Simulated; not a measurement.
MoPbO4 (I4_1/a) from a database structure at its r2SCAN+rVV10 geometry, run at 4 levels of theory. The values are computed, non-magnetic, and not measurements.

The PBE+SOC input:
```yaml
crystal:
  lattice:
    - [5.426518082, -0.0003282868, 0.0031655964]
    - [0.0003708797, 5.4265878616, 0.0024451754]
    - [2.7098796622, 2.7104794323, 5.9866449323]
  atoms:
    - { symbol: Mo, position: [0.8750016562, 0.1250073531, 0.7499963279] }
    - { symbol: Mo, position: [0.1249983438, 0.8749926469, 0.2500036721] }
    - { symbol: Pb, position: [0.3749956637, 0.6250041047, 0.7499962614] }
    - { symbol: Pb, position: [0.6250043363, 0.3749958953, 0.2500037386] }
    - { symbol: O, position: [0.2763929768, 0.6518335119, 0.4139968877] }
    - { symbol: O, position: [0.6518507366, 0.8096282341, 0.9139882039] }
    - { symbol: O, position: [0.9341695565, 0.2763931003, 0.913987759] }
    - { symbol: O, position: [0.8096169912, 0.9341609368, 0.4139934455] }
    - { symbol: O, position: [0.1903830088, 0.0658390632, 0.5860065545] }
    - { symbol: O, position: [0.0658304435, 0.7236068997, 0.086012241] }
    - { symbol: O, position: [0.7236070232, 0.3481664881, 0.5860031123] }
    - { symbol: O, position: [0.3481492634, 0.1903717659, 0.0860117961] }
kpoints:
  mp_grid: { grid: [6, 6, 6] }
  band_path:
    path:
      - [0.0, 0.0, 0.0]
      - [0.4999968023, 0.5000072532, 0.4999994226]
      - [0.4999968023, 0.5000072532, 0.7499994225]
      - [0.4999968023, 4.0555e-06, 0.4999936157]
      - [0.0, 0.0, 0.4999999999]
      - [0.3971962779, 3.2217e-06, 0.6985943373]
      - [0.6027973267, 4.8894e-06, 0.301392894]
      - [0.6027973267, 0.3972062477, 0.499996916]
      - [0.3971962779, 0.39720458, 0.8971983593]
      - [0.348958, -0.411458, -0.03125]
      - [0.5, 0.0, 0.0]
      - [0.4822378614, 3.9115e-06, 0.2411143152]
    npoints: 1
hamiltonian:
  xc: pbe
scf:
  occupations: { method: fixed }
  n_extra_bands: 14
magnetization:
  noncollinear: true
  spin_orbit: true
output:
  forces: true
  stress: true
  eigenvalues: true
```

Main results, then, where recorded, the levels near the gap in eV from the Fermi energy (columns number the bands from 0), one row a point of the path (Γ, X, P, N, M, S, S₀, R, G, (0.349, -0.411, -0.031), N, S₀–Γ (0.20)):
```
Crystal: 12 atoms, lattice volume = 176.209 Å³
Symmetry: 2 space group operations + 2 with time reversal
Magnetic group: BNS 2.5 (UNI 5)
```
```
Basis set: ecut = 420 eV, 3435 PW (Γ)
Bands: 118, of which v1, the nominal top of the filled ones, is band 104 counted from 1 (103 counted from 0)
k-points: 112 of 216
Free energy (F): -38345.582093 eV
Fermi energy:    7.682215 eV
--- Forces (eV/Å), atoms counted from 1 ---
  atom   1  Mo      0.00016    -0.00007    -0.00013
  atom   2  Mo    -0.00016      0.00007      0.00013
  atom   3  Pb      0.00009      0.00001      0.00008
  atom   4  Pb    -0.00009    -0.00001    -0.00008
  atom   5  O       0.20813    -0.12310      0.15408
  atom   6  O     -0.12341    -0.20849      0.15405
  atom   7  O       0.12295      0.20828      0.15429
  atom   8  O     -0.20839      0.12315      0.15403
  atom   9  O       0.20839    -0.12315    -0.15403
  atom  10  O     -0.12295    -0.20828    -0.15429
  atom  11  O     -0.20813      0.12310    -0.15408
  atom  12  O       0.12341      0.20849    -0.15405
--- Stress (GPa, compression-positive) ---
        5.263965       0.000144       0.000268
        0.000144       5.264088      -0.000168
        0.000268      -0.000168       5.251975
  P = ⅓ Tr σ = 5.2600 GPa (52.600 kbar)
```

The PBE+SOC gap is indirect, 2.48 eV (k = (0.349, -0.411, -0.031) to S₀–Γ (0.20 of the way from S₀)), below the direct gap of 2.63 eV at S₀–Γ (0.20 of the way from S₀).

Task: In the first input these blocks are replaced (the band path and keys that only write files left aside):
```yaml
hamiltonian:
  xc: r2scan
scf:
  occupations: { method: fixed }
  n_extra_bands: 7
```
(magnetization left out)
What comes out?

Result:
```
Basis set: ecut = 500 eV, 4429 PW (Γ)
Bands: 59, of which v1, the nominal top of the filled ones, is band 52 counted from 1 (51 counted from 0)
k-points: 112 of 216
Free energy (F): -38328.445815 eV
Fermi energy:    7.398085 eV
--- Forces (eV/Å), atoms counted from 1 ---
  atom   1  Mo      0.00017    -0.00007    -0.00012
  atom   2  Mo    -0.00017      0.00007      0.00012
  atom   3  Pb      0.00008    -0.00002      0.00006
  atom   4  Pb    -0.00008      0.00002    -0.00006
  atom   5  O     -0.03588      0.02232    -0.02676
  atom   6  O       0.02204      0.03576    -0.02657
  atom   7  O     -0.02230    -0.03579    -0.02673
  atom   8  O       0.03588    -0.02213    -0.02673
  atom   9  O     -0.03588      0.02213      0.02673
  atom  10  O       0.02230      0.03579      0.02673
  atom  11  O       0.03588    -0.02232      0.02676
  atom  12  O     -0.02204    -0.03576      0.02657
--- Stress (GPa, compression-positive) ---
        1.275136       0.000153       0.000324
        0.000140       1.275273      -0.000218
        0.000324      -0.000217       1.259909
  P = ⅓ Tr σ = 1.2701 GPa (12.701 kbar)
```
```tsv
band_49	band_50	band_51	band_52	band_53	band_54
-0.962	-0.962	-0.798	3.212	3.614	3.906
-1.373	-0.144	-0.144	3.532	3.532	3.782
-1.371	-0.136	-0.136	3.534	3.534	3.785
-1.268	-0.848	-0.166	2.922	3.499	3.768
-1.216	-1.032	-1.032	3.736	3.736	3.882
-1.131	-0.944	-0.357	3.072	3.470	3.821
-1.131	-0.944	-0.357	3.072	3.470	3.821
-1.285	-0.291	-0.186	3.382	3.581	3.824
-1.285	-0.291	-0.186	3.382	3.581	3.824
-1.205	-0.569	0.040	3.268	3.601	3.643
-1.268	-0.848	-0.166	2.922	3.499	3.768
-1.168	-1.007	-0.113	2.918	3.506	3.763
```
r2SCAN gives an indirect gap of 2.88 eV, from k = (0.349, -0.411, -0.031) to S₀–Γ (0.20 of the way from S₀); the least direct gap is 3.03 eV at S₀–Γ (0.20 of the way from S₀). With the atoms held, the mean pressure is +1.27 GPa (compression positive).

HSE06. Against the first input these blocks differ (the band path and keys that only write files left aside):
```yaml
kpoints:
  mp_grid: { grid: [4, 4, 4] }
hamiltonian:
  xc: hse06
scf:
  occupations: { method: fixed }
  n_extra_bands: 7
```
(magnetization left out)

```
Basis set: ecut = 420 eV, 3435 PW (Γ)
Bands: 59, of which v1, the nominal top of the filled ones, is band 52 counted from 1 (51 counted from 0)
k-points: 36 of 64
Exchange kernel: α = 0.2500, screened, ω = 0.2079 Å⁻¹, Wigner–Seitz truncation, v(0) = 1046.5128 eV·Å³, q-mesh 4×4×4
hybrid outer 1: dexx = +6.263e-2 eV, tail = 2.00e-4 eV
hybrid outer 2: dexx = +3.198e-6 eV, tail = 6.28e-8 eV, Δε = 2.92e-3 eV, ΔF = 2.42e-2 eV/Å
hybrid outer 3: dexx = +3.300e-9 eV, tail = 2.50e-9 eV, Δε = 1.74e-4 eV, ΔF = 9.81e-5 eV/Å
Free energy (F): -38274.610450 eV
Fermi energy:    6.942398 eV
--- Forces (eV/Å), atoms counted from 1 ---
  atom   1  Mo      0.00019    -0.00010    -0.00008
  atom   2  Mo    -0.00019      0.00010      0.00008
  atom   3  Pb      0.00007    -0.00002      0.00004
  atom   4  Pb    -0.00007      0.00002    -0.00004
  atom   5  O     -0.51789      0.31795    -0.41666
  atom   6  O       0.31776      0.51824    -0.41600
  atom   7  O     -0.31755    -0.51788    -0.41689
  atom   8  O       0.51836    -0.31742    -0.41632
  atom   9  O     -0.51836      0.31742      0.41632
  atom  10  O       0.31755      0.51788      0.41689
  atom  11  O       0.51789    -0.31795      0.41666
  atom  12  O     -0.31776    -0.51824      0.41600
--- Stress (GPa, compression-positive) ---
       -0.533933       0.000094       0.000175
        0.000094      -0.533931      -0.000291
        0.000175      -0.000291      -0.232662
  P = ⅓ Tr σ = -0.4335 GPa (-4.335 kbar)
```
```tsv
band_49	band_50	band_51	band_52	band_53	band_54
-1.209	-1.053	-0.868	4.001	4.417	4.805
-1.634	-0.150	-0.150	4.367	4.367	4.615
-1.631	-0.143	-0.143	4.370	4.370	4.618
-1.514	-0.968	-0.146	3.687	4.325	4.620
-1.410	-1.281	-1.281	4.603	4.603	4.739
-1.374	-1.063	-0.345	3.852	4.294	4.662
-1.374	-1.063	-0.345	3.852	4.294	4.662
-1.535	-0.318	-0.189	4.200	4.416	4.686
-1.535	-0.318	-0.189	4.200	4.416	4.686
-1.453	-0.623	0.066	4.062	4.440	4.467
-1.514	-0.968	-0.146	3.687	4.325	4.620
-1.414	-1.122	-0.090	3.681	4.334	4.592
```

The HSE06 gap is indirect, 3.62 eV (k = (0.349, -0.411, -0.031) to S₀–Γ (0.20 of the way from S₀)), below the direct gap of 3.77 eV at S₀–Γ (0.20 of the way from S₀). The mean pressure at these positions is -0.4 GPa, compression counted positive. (The program warns that its thresholds are loose for a hybrid's stress.)

PBE0. Against the first input these blocks differ (the band path and keys that only write files left aside):
```yaml
kpoints:
  mp_grid: { grid: [4, 4, 4] }
hamiltonian:
  xc: pbe0
scf:
  occupations: { method: fixed }
  n_extra_bands: 7
```
(magnetization left out)

```
Basis set: ecut = 420 eV, 3435 PW (Γ)
Bands: 59, of which v1, the nominal top of the filled ones, is band 52 counted from 1 (51 counted from 0)
k-points: 36 of 64
Exchange kernel: α = 0.2500, full range, Wigner–Seitz truncation, v(0) = 17313.9403 eV·Å³, q-mesh 4×4×4
hybrid outer 1: dexx = +8.179e-2 eV, tail = 2.12e-4 eV
hybrid outer 2: dexx = +5.752e-6 eV, tail = 7.63e-8 eV, Δε = 2.48e-3 eV, ΔF = 2.16e-2 eV/Å
hybrid outer 3: dexx = +4.231e-9 eV, tail = 3.71e-9 eV, Δε = 1.15e-4 eV, ΔF = 8.23e-5 eV/Å
Free energy (F): -38268.450434 eV
Fermi energy:    6.580893 eV
--- Forces (eV/Å), atoms counted from 1 ---
  atom   1  Mo      0.00017    -0.00011    -0.00008
  atom   2  Mo    -0.00017      0.00011      0.00008
  atom   3  Pb      0.00007    -0.00002      0.00003
  atom   4  Pb    -0.00007      0.00002    -0.00003
  atom   5  O     -0.52195      0.31956    -0.41635
  atom   6  O       0.31937      0.52229    -0.41567
  atom   7  O     -0.31916    -0.52194    -0.41657
  atom   8  O       0.52242    -0.31903    -0.41600
  atom   9  O     -0.52242      0.31903      0.41600
  atom  10  O       0.31916      0.52194      0.41657
  atom  11  O       0.52195    -0.31956      0.41635
  atom  12  O     -0.31937    -0.52229      0.41567
--- Stress (GPa, compression-positive) ---
       -0.637640       0.000081       0.000209
        0.000081      -0.637639      -0.000340
        0.000209      -0.000340      -0.327895
  P = ⅓ Tr σ = -0.5344 GPa (-5.344 kbar)
```
```tsv
band_49	band_50	band_51	band_52	band_53	band_54
-1.244	-1.074	-0.875	4.732	5.143	5.553
-1.673	-0.158	-0.158	5.103	5.103	5.349
-1.670	-0.151	-0.151	5.108	5.108	5.351
-1.552	-0.990	-0.145	4.402	5.057	5.360
-1.445	-1.318	-1.318	5.345	5.345	5.480
-1.409	-1.085	-0.348	4.572	5.025	5.398
-1.409	-1.085	-0.348	4.572	5.025	5.398
-1.572	-0.330	-0.197	4.934	5.150	5.428
-1.572	-0.330	-0.197	4.934	5.150	5.428
-1.489	-0.640	0.067	4.787	5.177	5.198
-1.552	-0.990	-0.145	4.402	5.057	5.360
-1.451	-1.145	-0.088	4.396	5.067	5.325
```

The PBE0 gap is indirect, 4.33 eV (k = (0.349, -0.411, -0.031) to S₀–Γ (0.20 of the way from S₀)), below the direct gap of 4.48 eV at S₀–Γ (0.20 of the way from S₀). With the atoms held, the mean pressure is -0.5 GPa (compression positive). The stress of a hybrid is loosely converged here.

Small level splittings and stresses of the hybrids carry the error of their coarser meshes.

Totals of different functionals, or with and without spin-orbit coupling, can't be compared.

Only the levels marked +SOC include spin-orbit coupling.

The meshes of the hybrids are coarse, so their gaps aren't converged to the digits shown.

Time and hardware: 7 timed runs behind this (inputs of 12 atoms) took 14 s to 2.7 min of wall time each (median 54 s), on one NVIDIA H100 GPU, with 2 threads of AMD EPYC 7R13 (Zen 3). Among them: r2SCAN single point, 14 s; PBE band structure, 53 s; r2SCAN+rVV10 relaxation, 92 s; PBE0 single point, 2.4 min; HSE06 single point, 2.7 min. Each time covers all that its run computed. The hosts were shared with other jobs. The program was a development build.
